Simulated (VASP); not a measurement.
# Si2N2O (Cmc2_1) in VASP: settings compared

One crystal, Si2N2O, is run at these levels: PBEsol, LDA; tasks: relaxation of cell and atoms.

Program: VASP 6.6.1. These are calculated values, not measurements. Logs are shortened: lines on timing, memory, paths and dates and some standing lists are left out, and cuts for length are marked.

## 1. Starting point

The structure is orthorhombic, space group Cmc2_1 (No. 36). Conventional cell: a = 8.890 Å, b = 5.504 Å, c = 4.859 Å, α = 90.00°, β = 90.00°, γ = 90.00°. Si (site symmetry 1) has 1 O at 1.62 Å and 3 N at 1.72 to 1.73 Å as nearest neighbours. Around N (site symmetry 1) lie 3 Si at 1.72 to 1.73 Å. Around O (site symmetry m) lie 2 Si at 1.62 Å.

The cell comes from a database or a generator and needn't be the stable form of this composition.

## 2. Relaxation of cell and atoms, PBEsol

INCAR

```
  ALGO = Normal
  EDIFF = 1E-7
  EDIFFG = -0.005
  ENCUT = 600
  GGA = PS
  IBRION = 2
  ISIF = 3
  ISMEAR = 0
  LASPH = True
  LCHARG = False
  LREAL = False
  LWAVE = False
  NELM = 100
  NSW = 90
  PREC = Accurate
  SIGMA = 0.02
```

KPOINTS

```
k-points
0
Gamma
  4 4 4
```

POSCAR

```
Si2N2O
1.0
    4.4448572500     -2.7520553700      0.0000000000
    4.4448572500      2.7520553700      0.0000000000
    0.0000000000      0.0000000000      4.8586145200
Si N O
4 4 2
Direct
    0.0266830900      0.3275866500      0.2706999400
    0.9733169100      0.6724133500      0.7706999400
    0.3275866500      0.0266830900      0.7706999400
    0.6724133500      0.9733169100      0.2706999400
    0.0956375800      0.3428833800      0.6150161600
    0.9043624200      0.6571166200      0.1150161600
    0.3428833800      0.0956375800      0.1150161600
    0.6571166200      0.9043624200      0.6150161600
    0.7912793000      0.2087207000      0.2212888100
    0.2087207000      0.7912793000      0.7212888100
```

Potentials or basis: VASP PAW PBE potentials, release 64 (Si, N, O).

Command:

```sh
cat potpaw_PBE.64/Si/POTCAR potpaw_PBE.64/N/POTCAR potpaw_PBE.64/O/POTCAR > POTCAR
mpirun -np 1 vasp_std > vasp.out
```

OUTCAR:

```text
EDIFF = 1E-7
   EDIFFG = -0.005
   ENCUT = 600
   GGA = PS
   IBRION = 2
   ISIF = 3
   ISMEAR = 0
   LASPH = True
   LREAL = False
   NELM = 100
   NSW = 90
   PREC = Accurate

 ion  position               nearest neighbor table
   1  0.027  0.328  0.271-   9 1.62   5 1.72   6 1.72   7 1.73   3 2.94   3 2.94   2 2.96   2 2.96
                             4 3.04   4 3.04
   2  0.973  0.672  0.771-  10 1.62   6 1.72   5 1.72   8 1.73   4 2.94   4 2.94   1 2.96   1 2.96
                             3 3.04   3 3.04
   3  0.328  0.027  0.771-  10 1.62   7 1.72   8 1.72   5 1.73   1 2.94   1 2.94   4 2.96   4 2.96
                             2 3.04   2 3.04
   4  0.672  0.973  0.271-   9 1.62   8 1.72   7 1.72   6 1.73   2 2.94   2 2.94   3 2.96   3 2.96
                             1 3.04   1 3.04
   5  0.096  0.343  0.615-   1 1.72   2 1.72   3 1.73
   6  0.904  0.657  0.115-   2 1.72   1 1.72   4 1.73
   7  0.343  0.096  0.115-   3 1.72   4 1.72   1 1.73
   8  0.657  0.904  0.615-   4 1.72   3 1.72   2 1.73
   9  0.791  0.209  0.221-   1 1.62   4 1.62
  10  0.209  0.791  0.721-   2 1.62   3 1.62

  LATTYP: Found a base centered orthorhombic cell.
 ALAT       =     5.5041107400
 B/A-ratio  =     1.6151045864
 C/A-ratio  =     0.8827247033

  Lattice vectors:

 A1 = (  -4.4448572500,  -2.7520553700,   0.0000000000)
 A2 = (   4.4448572500,  -2.7520553700,   0.0000000000)
 A3 = (   0.0000000000,   0.0000000000,   4.8586145200)

Analysis of symmetry for initial positions (statically):
=====================================================================
 Subroutine PRICEL returns:
 Original cell was already a primitive cell.

 Routine SETGRP: Setting up the symmetry group for a
 base centered orthorhombic supercell.

 Subroutine GETGRP returns: Found  4 space group operations
 (whereof  2 operations were pure point group operations)
 out of a pool of  8 trial point group operations.

The static configuration has the point symmetry C_1h.
 The point group associated with its full space group is C_2v.

Analysis of symmetry for dynamics (positions and initial velocities):
=====================================================================
 Subroutine PRICEL returns:
 Original cell was already a primitive cell.

 Routine SETGRP: Setting up the symmetry group for a
 base centered orthorhombic supercell.

 Subroutine GETGRP returns: Found  4 space group operations
 (whereof  2 operations were pure point group operations)
 out of a pool of  8 trial point group operations.

The dynamic configuration has the point symmetry C_1h.
 The point group associated with its full space group is C_2v.

 Subroutine INISYM returns: Found  4 space group operations
 (whereof  2 operations are pure point group operations),
 and found     1 'primitive' translations

----------------------------------------------------------------------------------------

                                     Primitive cell

  volume of cell :     118.8659

  direct lattice vectors                    reciprocal lattice vectors
     4.444857250 -2.752055370  0.000000000     0.112489552 -0.181682391  0.000000000
     4.444857250  2.752055370  0.000000000     0.112489552  0.181682391  0.000000000
     0.000000000  0.000000000  4.858614520     0.000000000  0.000000000  0.205819992

  length of vectors
     5.227864261  5.227864261  4.858614520     0.213687600  0.213687600  0.205819992

  position of ions in fractional coordinates (direct lattice)
     0.026683090  0.327586650  0.270699940
     0.973316910  0.672413350  0.770699940
     0.327586650  0.026683090  0.770699940
     0.672413350  0.973316910  0.270699940
     0.095637580  0.342883380  0.615016160
     0.904362420  0.657116620  0.115016160
     0.342883380  0.095637580  0.115016160
     0.657116620  0.904362420  0.615016160
     0.791279300  0.208720700  0.221288810
     0.208720700  0.791279300  0.721288810

  ion indices of the primitive-cell ions
   primitive index   ion index
                 1           1
                 2           2
                 3           3
                 4           4
                 5           5
                 6           6
                 7           7
                 8           8
                 9           9
                10          10

----------------------------------------------------------------------------------------

 KPOINTS: k-points

Automatic generation of k-mesh.
 Grid dimensions read from file:
 generate k-points for:    4    4    4

 Generating k-lattice:

  Cartesian coordinates                     Fractional coordinates (reciprocal lattice)
     0.028122388 -0.045420598  0.000000000     0.250000000  0.000000000  0.000000000
     0.028122388  0.045420598  0.000000000     0.000000000  0.250000000  0.000000000
     0.000000000  0.000000000  0.051454998     0.000000000  0.000000000  0.250000000

  Length of vectors
     0.053421900  0.053421900  0.051454998

  Shift w.r.t. Gamma in fractional coordinates (k-lattice)
     0.000000000  0.000000000  0.000000000

 Subroutine IBZKPT returns following result:
 ===========================================

 Found     21 irreducible k-points:

 Following reciprocal coordinates:
            Coordinates               Weight
  0.000000  0.000000  0.000000      1.000000
  0.250000  0.000000  0.000000      4.000000
  0.500000  0.000000  0.000000      2.000000
  0.250000  0.250000  0.000000      2.000000
  0.500000  0.250000  0.000000      4.000000
 -0.250000  0.250000  0.000000      2.000000
[... 13 lines left out ...]
 -0.250000  0.250000  0.500000      2.000000
  0.500000  0.500000  0.500000      1.000000
   k-points           NKPTS =     21   k-points in BZ     NKDIM =     21   number of bands    NBANDS=     30
   number of dos      NEDOS =    301   number of ions     NIONS =     10
   total plane-waves  NPLWV =  70560
   dimension x,y,z NGX =    42 NGY =   42 NGZ =   40
   dimension x,y,z NGXF=    84 NGYF=   84 NGZF=   80
   ions per type =               4   4   2
   NGX,Y,Z   is equivalent  to a cutoff of  13.36, 13.36, 13.69 a.u.
   NGXF,Y,Z  is equivalent  to a cutoff of  26.71, 26.71, 27.37 a.u.
 SYSTEM =  unknown system
   PREC   = accura    normal or accurate (medium, high low for compatibility)
   ISTART =      0    job   : 0-new  1-cont  2-samecut
   ICHARG =      2    charge: 1-file 2-atom 10-const
   ISPIN  =      1    spin polarized calculation?
   LNONCOLLINEAR =      F non collinear calculations
   LSORBIT =      F    spin-orbit coupling
   LASPH  =      T    aspherical Exc in radial PAW
   ENCUT  =  600.0 eV  44.10 Ry    6.64 a.u.  10.44 10.44  9.70*2*pi/ulx,y,z
   NELM   =    100;   NELMIN=  2; NELMDL= -5     # of ELM steps
   EDIFF  = 0.1E-06   stopping-criterion for ELM
   LREAL  =      F    real-space projection
   EDIFFG = -.5E-02   stopping-criterion for IOM
   NSW    =     90    number of steps for IOM
   IBRION =      2    ionic relax: 0-MD 1-quasi-New 2-CG
   NFREE  =      1    steps in history (QN), initial steepest desc. (CG)
   ISIF   =      3    stress and relaxation
   ISYM   =      2    0-nonsym 1-usesym 2-fastsym
   POTIM  = 0.5000    time-step for ionic-motion
   TEBEG  =    0.0;   TEEND  =   0.0 temperature during run
   PSTRESS=    0.0 pullay stress
   NELECT =      48.0000    total number of electrons
   NUPDOWN=      -1.0000    fix difference up-down
   EMIN   =  10.00;   EMAX   =-10.00  energy-range for DOS
   EFERMI =   0.00;   METHOD = LEGACY
   ISMEAR =     0;   SIGMA  =   0.02  broadening in eV -4-tet -1-fermi 0-gaus
   EFERMI_NEDOS =   21; number of points for ismear=-14 and -15
   IALGO  =     38    algorithm
   IMIX   =      4    mixing-type and parameters
     AMIX     =   0.40;   BMIX     =  1.00
     AMIX_MAG =   1.60;   BMIX_MAG =  1.00
  volume/ion in A,a.u.               =      11.89        80.21
  Fermi-wavevector in a.u.,A,eV,Ry     =   1.210048  2.286660 19.921886  1.464217
  Thomas-Fermi vector in A             =   2.345607
   LORBIT       =      0    0 simple, 1 ext, 2 COOP (PROOUT), +10 PAW based schemes
   GGA     = PS    functional components
   LHFCALC =     F    Hartree Fock is set to
   AEXX    =    0.0000 exact exchange contribution
   IVDW    =     0    specifies the selected vdW correction
   LEPSILON=     F    determine dielectric tensor
   LRPA    =     F    only Hartree local field effects (RPA)
 conjugate gradient relaxation of ions
 non-spin polarized calculation
 Gauss-broadening in eV      SIGMA  =   0.02
  energy-cutoff  :      600.00
  volume of cell :      118.87
 maximum number of plane-waves:      3996
 NGX is ok and might be reduce to    42
   NGX = 21   NGY = 21   NGZ = 19

--------------------------------------- Ionic step        1  -------------------------------------------

 number of electron      47.9999998 magnetization

 Free energy of the ion-electron system (eV)
  ---------------------------------------------------
  ext. energy  EPLUGINS =         0.00000000
  ---------------------------------------------------
  free energy    TOTEN  =       -85.09750695 eV

  energy without entropy =      -85.09750695  energy(sigma->0) =      -85.09750695

------------------------ aborting loop because EDIFF is reached ----------------------------------------

  FORCE on cell =-STRESS in cart. coord.  units (eV):
  Direction    XX          YY          ZZ          XY          YZ          ZX
  --------------------------------------------------------------------------------------
  -------------------------------------------------------------------------------------
  Total        2.1887784      1.6434068      1.4829198      0.0000000      0.0000000      0.0000000
  in kB       29.5022369     22.1512503     19.9880686      0.0000000      0.0000000      0.0000000
  external PRESSURE =      23.8805186 kB  Pullay stress =       0.0000000 kB
[... 113 lines left out ...]
  FREE ENERGIE OF THE ION-ELECTRON SYSTEM (eV)
  ---------------------------------------------------
  free  energy   TOTEN  =       -85.1073640184 eV

  energy  without entropy=      -85.1073640184  energy(sigma->0) =      -85.10736402

[... ionic steps 4 to 22 ...]

--------------------------------------- Ionic step       23  -------------------------------------------

 number of electron      48.0000001 magnetization

------------------------ aborting loop because EDIFF is reached ----------------------------------------

  FORCE on cell =-STRESS in cart. coord.  units (eV):
  Direction    XX          YY          ZZ          XY          YZ          ZX
  --------------------------------------------------------------------------------------
  -------------------------------------------------------------------------------------
  Total       -0.0043750     -0.0545196     -0.0214796      0.0000000      0.0000000      0.0000000
  in kB       -0.0584378     -0.7282236     -0.2869052      0.0000000      0.0000000      0.0000000
  external PRESSURE =      -0.3578555 kB  Pullay stress =       0.0000000 kB
[... 73 lines left out ...]
  energy  without entropy=      -85.1083702099  energy(sigma->0) =      -85.10837021

--------------------------------------- Ionic step       25  -------------------------------------------

 number of electron      48.0000001 magnetization

 Free energy of the ion-electron system (eV)
  ---------------------------------------------------
  ext. energy  EPLUGINS =         0.00000000
  ---------------------------------------------------
  free energy    TOTEN  =       -85.10837860 eV

  energy without entropy =      -85.10837860  energy(sigma->0) =      -85.10837860

 E-fermi :   4.0269     XC(G=0):  -9.9414

 val. band max:        3.8878375984   @ k =   0.0000   0.0000   0.0000
 cond. band min:       8.8296961323   @ k =   0.0000   0.0000   0.0000
 fundamental gap:      4.9418585339
 Fermi energy:         4.0269199267

 k-point     1 :       0.0000    0.0000    0.0000
  band No.  band energies     occupation
      1     -15.3931      2.00000
      2     -14.8874      2.00000
      3     -12.2801      2.00000
      4     -10.5533      2.00000
      5     -10.3776      2.00000
      6     -10.2977      2.00000
[... 719 lines left out ...]
  FREE ENERGIE OF THE ION-ELECTRON SYSTEM (eV)
  ---------------------------------------------------
  free  energy   TOTEN  =       -85.1083785974 eV

  energy  without entropy=      -85.1083785974  energy(sigma->0) =      -85.10837860

 reached required accuracy - stopping structural energy minimisation
```

Run time: 10 min. Hardware: 1 thread of Intel Xeon 6975P-C (Granite Rapids), shared host; peak memory 0.3 GiB.

Results:

| Item | Value |
| --- | --- |
| Free energy | -85.1084 eV |
| Relaxed volume | 11.99 Å³/atom |
| Relaxed cell | a = 5.248 Å, b = 5.248 Å, c = 4.867 Å, α = 90.00°, β = 90.00°, γ = 63.45° |
| Space group after relaxing (to 0.05 Å) | Cmc2_1 (No. 36) |
| Energy gained by relaxing | 1.1 meV/atom |
| Ionic steps | 25 |
| Pressure after relaxing | 0.0 GPa |
| Largest force after relaxing | 0.005 eV/Å |
| Band gap on the k mesh | 4.94 eV, direct |

Forces in eV/Å, atoms in the order of the input:
```
Si  -0.001  0.002  0.001
Si   0.001 -0.002  0.001
Si  -0.001 -0.002  0.001
Si   0.001  0.002  0.001
N   -0.001 -0.002 -0.002
N    0.001  0.002 -0.002
N   -0.001  0.002 -0.002
N    0.001 -0.002 -0.002
O    0.000  0.004  0.002
O    0.000 -0.004  0.002
```

The path:
```tsv
step	energy change (eV)	largest force (eV/Å)	pressure (GPa)	volume (Å³)
1	0.0000	0.1454	2.39	118.87
2	0.0118	0.3015	-3.23	121.94
3	-0.0099	0.0913	0.06	120.09
4	-0.0095	0.1273	-0.22	120.27
5	-0.0102	0.0323	-0.05	120.16
6	-0.0104	0.0266	-0.01	120.13
7	-0.0104	0.0227	0.02	120.11
8	-0.0105	0.0149	0.00	120.10
9	-0.0105	0.0198	0.00	120.09
10	-0.0106	0.0185	-0.01	120.08
11	-0.0106	0.0207	-0.04	120.06
12	-0.0107	0.0135	-0.02	120.04
13	-0.0107	0.0170	-0.01	120.01
14	-0.0107	0.0158	0.00	120.00
15	-0.0108	0.0128	0.04	119.96
16	-0.0108	0.0238	0.09	119.89
17	-0.0108	0.0159	0.06	119.93
18	-0.0108	0.0111	0.04	119.93
19	-0.0108	0.0071	0.02	119.93
20	-0.0108	0.0078	0.02	119.93
21	-0.0108	0.0062	0.00	119.93
22	-0.0109	0.0059	-0.03	119.95
23	-0.0109	0.0067	-0.04	119.95
24	-0.0109	0.0053	-0.03	119.94
25	-0.0109	0.0050	0.00	119.91
```

Final structure:
```xyz
10
Lattice="4.4640 -2.7597 0.0000 4.4640 2.7597 0.0000 0.0000 0.0000 4.8670" Properties=species:S:1:pos:R:3 pbc="T T T"
Si    1.5782    0.8317    1.3190
Si    7.3498   -0.8317    3.7525
Si    1.5782   -0.8317    3.7525
Si    7.3498    0.8317    1.3190
N     1.9508    0.6845    2.9982
N     6.9773   -0.6845    0.5648
N     1.9508   -0.6845    0.5648
N     6.9773    0.6845    2.9982
O     4.4640   -1.5956    1.0639
O     4.4640    1.5956    3.4974
```

Caveat: the PAW data sets were made with another functional, which shifts forces and pressure a little.

(Part 1 of 2 ends here.)
